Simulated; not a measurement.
# PdRh (R-3m): settings compared

One crystal, PdRh, is run at these levels: PBE, LDA, PBEsol; tasks: band structure.

Program: an electronic-structure code. These are calculated values, not measurements. Logs are shortened: lines on timing, memory, paths and dates and some standing lists are left out, and cuts for length are marked.

### Step 1. Starting point

Symmetry: R-3m, No. 166, trigonal system. The conventional cell has a = 2.758 Å, b = 2.758 Å, c = 13.486 Å, α = 90.00°, β = 90.00°, γ = 120.00°. Around Pd (site symmetry -3m) lie 6 Rh at 2.75 Å and 6 Pd at 2.76 Å. Rh (site symmetry -3m) is surrounded by 6 Pd at 2.75 Å and 6 Rh at 2.76 Å.

The cell comes from a database or a generator and needn't be the stable form of this composition.

### Step 2. Band structure, PBE

The input, input.yaml:

```yaml
crystal:
  lattice:
    - [1.3792149729, 0.7962901359, 4.4952460509]
    - [-1.3792149729, 0.7962901359, 4.4952460509]
    - [0.0, -1.5925802718, 4.4952460509]
  atoms:
    - { symbol: Pd, position: [0.0, 0.0, 0.0] }
    - { symbol: Rh, position: [0.5, 0.5, 0.5] }
kpoints:
  mp_grid: { grid: [11, 11, 11] }
  band_path:
    path: [[0.0, 0.0, 0.0], [0.5, 0.0, 0.0], [0.5, 0.187585838, -0.187585838]]
    npoints: 12
scf:
  occupations: { method: fermi_dirac, width: 0.05 }
hamiltonian:
  xc: pbe
  pseudopotentials: { kind: all_electron, lapw: { basis_error: 0.001 } }
output:
  forces: true
  stress: true
  eigenvalues: true
```

Potentials or basis: all-electron LAPW, scalar-relativistic.

Launch:

```
dft run input.yaml --threads 1 --pin off --max-ram 3072MiB --backend cpu --events-out ev --progress --plain --runs-dir out
```

What it wrote:

```text
Warning: RAYON_NUM_THREADS=1 ignored (pool sized by the plan → 1); use --threads N
LAPW: plane waves up to 8.343 Å⁻¹, error target 1.0e-3 eV per atom; small_component_spin mean_spin; Rh in spheres of 1.375 Å, 27 of its electrons in bands, Dirac shells []; Pd in spheres of 1.379 Å, 28 of its electrons in bands, Dirac shells [] (how accurate: hamiltonian.pseudopotentials.lapw.basis_error, Limitations)
Engine: dft, x86_64-unknown-linux-gnu
Pseudopotentials: kind: all_electron
Pseudopotential: Pd, LAPW, valence charge 28, lapw/all_electron/scalar/gaussian/Pd, Koelling and Harmon's equation, gaussian nucleus
Pseudopotential: Rh, LAPW, valence charge 27, lapw/all_electron/scalar/gaussian/Rh, Koelling and Harmon's equation, gaussian nucleus
Functional definition: PBE
  parameter kappa = 0.804
  parameter beta = 0.06672455060314922
  exchange = pbe_x(kappa = kappa, mu = beta*pi^2/3)
  correlation = pbe_c(beta = beta)
Crystal: 2 atoms, lattice volume = 29.622 Å³
Basis set: ecut = 265.1834097738094 eV, 287 PW (Γ), FFT grids on a1−a3, a2−a3, a3, exchange–correlation at level 2
Bands: 33, of which v1, the nominal top of the filled ones, is band 28 counted from 1 (27 counted from 0)
Symmetry: 12 space group operations
Space group: R-3m (ITA 166), of the structure as read, at distance tolerance 3.1e-5 Å
k-points: 146 of 1331
Non-local potential: Pd, projectors of the file, none
Non-local potential: Rh, projectors of the file, none
Initial density: superposition of atomic densities (chi_scale 0.1, normalization cell, long waves kept (reshape's long-wave potential 0.00 eV rms))
Initial wavefunctions: plane waves of lowest kinetic energy (no species holds an atomic orbital)
Functional: x = pbe(κ = 0.804, μ = 0.2195149727645171), c = pbe(β = 0.06672455060314922)
iter 1 solved again at ethr=2.92e-2 eV; its pass at ethr=1.00e-1 eV (dr2=1.61e1 eV) is discarded
SCF iter   1: F=—  HF=-267497.611533 eV  |F-HF|=—  |Δ(HF+E_count)|=         —  Δρ=1.30e-1  dr2=1.61e1  ethr=2.92e-2  ⟨swp⟩=2.0  Hψ=28912  notcnv=0
preconditioner: auto → Kerker (q_TF=auto, 3.025 Å⁻¹)  [metal: Δε(μ)=0.010 eV  Ē_g=10.221 eV  σ=0.050 eV  W_gap=0.05  n_scr=16 (ndim 8)  ℏωp=29.7 eV  f_vac=0.000  D(μ)=3.02/eV (n_scr^D=36)]
SCF iter   2: F=—  HF=-267504.182735 eV  |F-HF|=—  |Δ(HF+E_count)|=    6.57e0  Δρ=1.34e-1  dr2=1.49e1  ethr=2.92e-2  ⟨swp⟩=2.5  Hψ=13467  notcnv=0
SCF iter   3: F=—  HF=-267495.534309 eV  |F-HF|=—  |Δ(HF+E_count)|=    8.65e0  Δρ=6.54e-2  dr2=3.45e0  ethr=2.70e-2  ⟨swp⟩=2.0  Hψ=13293  notcnv=0
SCF iter   4: F=—  HF=-267494.453237 eV  |F-HF|=—  |Δ(HF+E_count)|=    1.08e0  Δρ=6.91e-2  dr2=5.02e0  ethr=6.27e-3  ⟨swp⟩=2.2  Hψ=13325  notcnv=0
SCF iter   5: F=—  HF=-267494.176909 eV  |F-HF|=—  |Δ(HF+E_count)|=   2.76e-1  Δρ=5.06e-2  dr2=2.67e0  ethr=6.27e-3  ⟨swp⟩=2.0  Hψ=12319  notcnv=0
SCF iter   6: F=—  HF=-267493.865470 eV  |F-HF|=—  |Δ(HF+E_count)|=   3.11e-1  Δρ=1.96e-2  dr2=4.11e-1  ethr=4.85e-3  ⟨swp⟩=2.0  Hψ=13056  notcnv=0
iter 7 solved again at ethr=5.39e-5 eV; its pass at ethr=7.47e-4 eV (dr2=2.97e-2 eV) is discarded
SCF iter   7: F=—  HF=-267493.822659 eV  |F-HF|=—  |Δ(HF+E_count)|=         —  Δρ=5.10e-3  dr2=2.97e-2  ethr=5.39e-5  ⟨swp⟩=2.0  Hψ=24446  notcnv=0
the basis was enlarged: its passes take 408.6 KiB over the memory plan, 1 of 1 planned eigensolver slots
SCF iter   8: F=—  HF=-267493.824409 eV  |F-HF|=—  |Δ(HF+E_count)|=   1.75e-3  Δρ=6.04e-3  dr2=4.10e-2  ethr=5.39e-5  ⟨swp⟩=2.0  Hψ=14098  notcnv=0
SCF iter   9: F=—  HF=-267493.820344 eV  |F-HF|=—  |Δ(HF+E_count)|=   4.07e-3  Δρ=2.23e-3  dr2=4.14e-3  ethr=5.39e-5  ⟨swp⟩=2.0  Hψ=12913  notcnv=0
SCF iter  10: F=—  HF=-267493.819506 eV  |F-HF|=—  |Δ(HF+E_count)|=   8.38e-4  Δρ=5.04e-4  dr2=1.66e-4  ethr=7.53e-6  ⟨swp⟩=2.0  Hψ=14098  notcnv=0
SCF iter  11: F=—  HF=-267493.819475 eV  |F-HF|=—  |Δ(HF+E_count)|=   3.13e-5  Δρ=1.06e-4  dr2=3.87e-6  ethr=3.02e-7  ⟨swp⟩=2.0  Hψ=14100  notcnv=0
SCF iter  12: F=—  HF=-267493.819475 eV  |F-HF|=—  |Δ(HF+E_count)|=   6.89e-7  Δρ=6.07e-5  dr2=2.55e-6  ethr=7.04e-9  ⟨swp⟩=2.0  Hψ=14100  notcnv=0
SCF iter  13: F=—  HF=-267493.819475 eV  |F-HF|=—  |Δ(HF+E_count)|=   2.43e-7  Δρ=1.73e-5  dr2=2.05e-7  ethr=4.64e-9  ⟨swp⟩=2.0  Hψ=14100  notcnv=0
SCF iter  14: F=-267493.819475 eV  HF=-267493.819475 eV  |F-HF|=4.42e-9  |Δ(HF+E_count)|=   3.98e-8  Δρ=4.60e-6  dr2=6.48e-9  ethr=3.73e-10  ⟨swp⟩=2.0  Hψ=14100  notcnv=0
SCF 1 converged in 14 iterations: F = -267493.819475 eV  dr2 = 6.48e-9
NSCF: frozen V_eff on 25 k-points
SCF converged after 14 iterations
Free energy (F): -267493.819475 eV
Harris-Foulkes:  -267493.819475 eV  (|F-HF|=4.42e-9)
Internal energy: -267493.786926 eV  (E = F + TS)
E sigma→0 (E₀):  -267493.803200 eV
Entropy (-TS):   -0.032549 eV (-16.275 meV/atom)
Fermi energy:    21.944685 eV
--- Per-component energies (eV) ---
  E_band       = -5961.759373
  E_kinetic    = 278914.575375
  E_xc         = -7702.585273
  E_electrostatic = -538705.777028  (all electrons and nuclei)
  E_smearing   = -0.032549  (= −TS)
  E_closure    = 0.000000  (closes the sum)
  E_atoms      = -267482.988670  (free atoms, spherical and without spin; not in F)
  Σ components = -267493.819475   (vs F -267493.819475, Δ=0.00e0)
  Basis errors (estimates in eV, not in F): energy 2.1e-4 per atom: plane waves 1.6e-4 (1.2e-4 summed), levels above the bands 3.0e-103, relativity 6.2e-8, radial functions 4.5e-5, core shells 1.6e-7; eigenvalues (radial functions only) 4.6e-6; not estimated: angular momenta, meshes, grids; target (lapw.basis_error) 1.0e-3; muffin-tin radii Rh 1.375 Å, Pd 1.379 Å
--- Forces (eV/Å), atoms counted from 1 ---
  atom   1  Pd    -0.00000000     0.00000000     0.00000000
  atom   2  Rh     0.00000000     0.00000000     0.00000000
  max |Σ_I F_I| component: 1.21e-29 eV/Å
--- Stress (GPa, compression-positive) ---
       -2.454083       0.000000      -0.000000
        0.000000      -2.454083       0.000000
       -0.000000       0.000000      -1.381513
  P = ⅓ Tr σ = -2.0966 GPa (-20.966 kbar)
--- Band table (eV; the first three rows and the last of 146) ---
  k-point 0: bands = ["-302.7283", "-302.7182", "-302.7182", "-302.6680", "-302.6680", "-274.6463", "-274.6463", "-274.5993", "-274.5874", "-274.5874", "-62.4619", "-56.4976", "-28.2695", "-27.9845", "-27.9845", "-24.2979", "-24.1690", "-24.1690", "14.5998", "16.4683", "18.9064", "18.9064", "19.1078", "19.1554", "19.1554", "20.7798", "20.7798", "22.2107", "22.2107", "22.8031", "29.5119", "37.6508", "38.3472"]
  k-point 1: bands = ["-302.7283", "-302.7182", "-302.7182", "-302.6680", "-302.6680", "-274.6463", "-274.6463", "-274.5993", "-274.5874", "-274.5874", "-62.4591", "-56.4933", "-28.2653", "-28.0091", "-27.9905", "-24.2947", "-24.2038", "-24.1774", "14.8766", "16.6755", "18.7717", "18.9896", "19.0596", "19.2199", "19.2847", "20.6007", "20.8291", "21.0876", "22.1307", "24.2080", "29.5427", "37.8994", "38.6501"]
  k-point 2: bands = ["-302.7283", "-302.7182", "-302.7182", "-302.6680", "-302.6680", "-274.6463", "-274.6463", "-274.5993", "-274.5874", "-274.5874", "-62.4516", "-56.4820", "-28.2542", "-28.0746", "-28.0066", "-24.2965", "-24.2859", "-24.1999", "15.6379", "17.1957", "18.4577", "18.6061", "19.4220", "19.4577", "19.6572", "19.9002", "20.4603", "21.0319", "21.9193", "25.9054", "29.8010", "37.1254", "39.2045"]
  k-point 145: bands = ["-302.7283", "-302.7182", "-302.7182", "-302.6680", "-302.6680", "-274.6463", "-274.6463", "-274.5993", "-274.5874", "-274.5874", "-62.4590", "-56.4936", "-28.2541", "-28.0092", "-27.9904", "-24.3107", "-24.2037", "-24.1778", "16.4774", "16.6196", "18.5442", "18.7450", "19.2632", "19.3275", "19.5919", "19.8272", "20.3850", "20.7239", "21.4891", "21.7715", "36.2113", "36.9130", "39.1427"]
```

Run time: 2 min. Hardware: 1 thread of Intel Xeon at 2.50GHz (Skylake/Cascade Lake), shared host; peak memory 0.65 GiB.

What came out:

```
Free energy             : -267493.8195 eV
Pressure                : -2.1 GPa
Band gap along the path : none (metal or under the smearing width)
```

Stress tensor (GPa, compression positive):
```
-2.45  0.00  0.00
 0.00 -2.45  0.00
 0.00  0.00 -1.38
```

Levels at the corners of the path, in eV from the Fermi level:
| point | band 25 | band 26 | band 27 | band 28 | band 29 | band 30 |
| --- | --- | --- | --- | --- | --- | --- |
| Γ | -2.79 | -1.16 | -1.16 | 0.27 | 0.27 | 0.86 |
| L | -1.93 | -1.17 | -0.19 | 0.71 | 3.52 | 4.05 |
| B1 | -1.47 | -1.33 | -0.20 | 0.18 | 6.21 | 6.45 |

### Step 3. Band structure, LDA

Changes to input.yaml since step 2:

```diff
@@ -16,3 +16,3 @@
 hamiltonian:
-  xc: pbe
+  xc: lda
   pseudopotentials: { kind: all_electron, lapw: { basis_error: 0.001 } }
```

Potentials or basis: all-electron LAPW, scalar-relativistic.

Launch:

```
dft run input.yaml --threads 1 --pin off --max-ram 3072MiB --backend cpu --events-out ev --progress --plain --runs-dir out
```

What it wrote:

```text
Warning: RAYON_NUM_THREADS=1 ignored (pool sized by the plan → 1); use --threads N
LAPW: plane waves up to 8.340 Å⁻¹, error target 1.0e-3 eV per atom; small_component_spin mean_spin; Rh in spheres of 1.375 Å, 27 of its electrons in bands, Dirac shells []; Pd in spheres of 1.379 Å, 28 of its electrons in bands, Dirac shells [] (how accurate: hamiltonian.pseudopotentials.lapw.basis_error, Limitations)
[... 1 set-up line as earlier in the session ...]
[... 59 lines left out ...]
      -17.587399       0.000000      -0.000000
        0.000000     -17.587399       0.000000
       -0.000000       0.000000     -16.714487
  P = ⅓ Tr σ = -17.2964 GPa (-172.964 kbar)
--- Band table (eV; the first three rows and the last of 146) ---
  k-point 0: bands = ["-303.2864", "-303.2766", "-303.2766", "-303.2231", "-303.2231", "-275.1836", "-275.1836", "-275.1391", "-275.1233", "-275.1233", "-62.6230", "-56.6728", "-28.5021", "-28.2092", "-28.2092", "-24.5325", "-24.4025", "-24.4025", "14.1562", "16.0736", "18.5494", "18.5494", "18.7431", "18.7955", "18.7955", "20.4475", "20.4475", "21.8861", "21.8861", "22.4042", "29.0796", "37.3035", "37.9847"]
  k-point 1: bands = ["-303.2864", "-303.2766", "-303.2766", "-303.2231", "-303.2231", "-275.1836", "-275.1836", "-275.1391", "-275.1233", "-275.1233", "-62.6202", "-56.6685", "-28.4979", "-28.2340", "-28.2153", "-24.5292", "-24.4377", "-24.4110", "14.4336", "16.2828", "18.4152", "18.6282", "18.7020", "18.8560", "18.9279", "20.2614", "20.4969", "20.7373", "21.8047", "23.8385", "29.1085", "37.5575", "38.2919"]
  k-point 2: bands = ["-303.2864", "-303.2766", "-303.2766", "-303.2231", "-303.2231", "-275.1836", "-275.1836", "-275.1391", "-275.1233", "-275.1233", "-62.6126", "-56.6570", "-28.4866", "-28.3004", "-28.2315", "-24.5314", "-24.5204", "-24.4337", "15.1978", "16.8091", "18.1025", "18.2405", "19.0612", "19.0966", "19.3120", "19.5376", "20.1233", "20.6999", "21.5896", "25.5314", "29.3665", "36.7416", "38.8488"]
  k-point 145: bands = ["-303.2864", "-303.2766", "-303.2766", "-303.2231", "-303.2231", "-275.1836", "-275.1836", "-275.1391", "-275.1233", "-275.1233", "-62.6201", "-56.6688", "-28.4864", "-28.2342", "-28.2151", "-24.5457", "-24.4376", "-24.4114", "16.0465", "16.1981", "18.1694", "18.3718", "18.9098", "18.9745", "19.2368", "19.4718", "20.0428", "20.3719", "21.1609", "21.4368", "35.8166", "36.5145", "38.8022"]
```

bands.tsv:

```text
# k_distance	band_0	band_1	band_2	band_3	band_4	band_5	band_6	band_7	band_8	band_9	band_10	band_11	band_12	band_13	band_14	band_15	band_16	band_17	band_18	band_19	band_20	band_21	band_22	band_23	band_24	band_25	band_26	band_27	band_28	band_29	band_30	band_31	band_32
[... 32 lines left out ...]
2.190140	-324.899360	-324.889596	-324.889596	-324.836088	-324.836088	-296.796601	-296.796601	-296.752065	-296.736316	-296.736316	-84.196084	-78.225060	-50.059539	-50.059437	-50.019420	-46.341512	-46.291937	-46.093070	-4.604480	-4.542109	-3.898459	-3.888511	-2.895688	-2.467676	-1.473284	-1.328545	-0.202282	0.172070	6.154727	6.394138	7.470081	7.601923	12.519020
```

Wall time 1.9 min (1 thread of Intel Xeon at 2.50GHz (Skylake/Cascade Lake), shared host); peak memory 0.64 GiB.

Results:

```
Free energy             : -267241.4682 eV
Pressure                : -17.3 GPa
Band gap along the path : none (metal or under the smearing width)
```

Levels at the corners of the path, in eV from the Fermi level:
```
point  band 23  band 24  band 25  band 26  band 27  band 28  band 29  band 30  band 31  band 32
    Γ    -2.87    -2.82    -2.82    -1.17    -1.17     0.27     0.27     0.79     7.47    15.69
    L    -2.69    -2.17    -1.95    -1.18    -0.19     0.71     3.47     3.99     8.87     9.43
   B1    -2.90    -2.47    -1.47    -1.33    -0.20     0.17     6.15     6.39     7.47     7.60
```

### Step 4. Band structure, PBEsol

Changes to input.yaml since step 3:

```diff
@@ -16,3 +16,3 @@
 hamiltonian:
-  xc: lda
+  xc: pbesol
   pseudopotentials: { kind: all_electron, lapw: { basis_error: 0.001 } }
```

Potentials or basis: all-electron LAPW, scalar-relativistic.

Launch:

```
dft run input.yaml --threads 1 --pin off --max-ram 3072MiB --backend cpu --events-out ev --progress --plain --runs-dir out
```

What it wrote:

```text
Warning: RAYON_NUM_THREADS=1 ignored (pool sized by the plan → 1); use --threads N
LAPW: plane waves up to 8.343 Å⁻¹, error target 1.0e-3 eV per atom; small_component_spin mean_spin; Rh in spheres of 1.375 Å, 27 of its electrons in bands, Dirac shells []; Pd in spheres of 1.379 Å, 28 of its electrons in bands, Dirac shells [] (how accurate: hamiltonian.pseudopotentials.lapw.basis_error, Limitations)
[... 4 set-up lines as earlier in the session ...]
Functional definition: PBEsol
  exchange = pbesol_x
  correlation = pbesol_c
Crystal: 2 atoms, lattice volume = 29.622 Å³
[... 35 lines left out ...]
Fermi energy:    21.791609 eV
--- Per-component energies (eV) ---
  E_band       = -5971.036070
  E_kinetic    = 278751.414236
  E_xc         = -7569.598544
  E_electrostatic = -538545.228581  (all electrons and nuclei)
  E_smearing   = -0.032915  (= −TS)
  E_closure    = 0.000000  (closes the sum)
  E_atoms      = -267351.075886  (free atoms, spherical and without spin; not in F)
  Σ components = -267363.445804   (vs F -267363.445804, Δ=0.00e0)
  Basis errors (estimates in eV, not in F): energy 1.9e-4 per atom: plane waves 1.6e-4 (1.1e-4 summed), levels above the bands 1.4e-102, relativity 2.6e-8, radial functions 3.4e-5, core shells 1.6e-7; eigenvalues (radial functions only) 4.5e-6; not estimated: angular momenta, meshes, grids; target (lapw.basis_error) 1.0e-3; muffin-tin radii Rh 1.375 Å, Pd 1.379 Å
--- Forces (eV/Å), atoms counted from 1 ---
  atom   1  Pd    -0.00000000    -0.00000000    -0.00000000
  atom   2  Rh     0.00000000     0.00000000     0.00000000
  max |Σ_I F_I| component: 1.21e-29 eV/Å
--- Stress (GPa, compression-positive) ---
      -12.048287       0.000000      -0.000000
        0.000000     -12.048287       0.000000
       -0.000000       0.000000     -11.110193
  P = ⅓ Tr σ = -11.7356 GPa (-117.356 kbar)
--- Band table (eV; the first three rows and the last of 146) ---
  k-point 0: bands = ["-302.9438", "-302.9337", "-302.9337", "-302.8815", "-302.8815", "-274.8537", "-274.8537", "-274.8081", "-274.7941", "-274.7941", "-62.5507", "-56.5899", "-28.3813", "-28.0917", "-28.0917", "-24.4089", "-24.2788", "-24.2788", "14.3492", "16.2662", "18.7385", "18.7385", "18.9346", "18.9847", "18.9847", "20.6287", "20.6287", "22.0629", "22.0629", "22.5602", "29.3012", "37.4231", "38.1150"]
  k-point 1: bands = ["-302.9438", "-302.9337", "-302.9337", "-302.8815", "-302.8815", "-274.8537", "-274.8537", "-274.8081", "-274.7941", "-274.7941", "-62.5479", "-56.5856", "-28.3771", "-28.1164", "-28.0977", "-24.4056", "-24.3138", "-24.2872", "14.6263", "16.4746", "18.6029", "18.8168", "18.8914", "19.0470", "19.1158", "20.4426", "20.6780", "20.9085", "21.9820", "24.0025", "29.3300", "37.6752", "38.4210"]
  k-point 2: bands = ["-302.9438", "-302.9337", "-302.9337", "-302.8815", "-302.8815", "-274.8537", "-274.8537", "-274.8081", "-274.7941", "-274.7941", "-62.5404", "-56.5741", "-28.3658", "-28.1824", "-28.1139", "-24.4071", "-24.3968", "-24.3098", "15.3894", "16.9991", "18.2850", "18.4287", "19.2518", "19.2852", "19.4958", "19.7153", "20.3033", "20.8805", "21.7682", "25.7008", "29.5837", "36.9012", "38.9837"]
  k-point 145: bands = ["-302.9438", "-302.9337", "-302.9337", "-302.8815", "-302.8815", "-274.8537", "-274.8537", "-274.8081", "-274.7941", "-274.7941", "-62.5478", "-56.5859", "-28.3657", "-28.1166", "-28.0975", "-24.4218", "-24.3137", "-24.2876", "16.2403", "16.3869", "18.3554", "18.5598", "19.0941", "19.1626", "19.4227", "19.6592", "20.2270", "20.5566", "21.3390", "21.6162", "35.9867", "36.6867", "38.9260"]
```

Wall time 1.9 min (1 thread of Intel Xeon at 2.50GHz (Skylake/Cascade Lake), shared host); peak memory 0.65 GiB.

Results:

```yaml
Free_energy: -267363.4458 eV
Pressure: -11.7 GPa
Band_gap_along_the_path: none (metal or under the smearing width)
```

Levels at the corners of the path, in eV from the Fermi level:
```csv
point,band 23,band 24,band 25,band 26,band 27,band 28,band 29,band 30,band 31,band 32
Γ,-2.86,-2.81,-2.81,-1.16,-1.16,0.27,0.27,0.77,7.51,15.63
L,-2.68,-2.16,-1.94,-1.17,-0.19,0.71,3.47,3.99,8.90,9.46
B1,-2.89,-2.47,-1.47,-1.33,-0.20,0.18,6.15,6.39,7.52,7.63
```

### Step 5. Overview

```tsv
level	pressure (GPa)
PBE	-2.1
LDA	-17.3
PBEsol	-11.7
```

Alike in all rows: task band structure; potentials or basis all-electron LAPW, scalar-relativistic; no spin polarisation; cell as given; k mesh 11 × 11 × 11; cutoff (eV) 265; smearing fermi-dirac 0.05 eV; basis error allowed 0.001 eV/atom.

The pressure there spans -17.3 GPa (LDA) to -2.1 GPa (PBE); a positive pressure means that this level wants a larger cell, a negative one a smaller.

Compare energies only between runs with the same functional and basis.
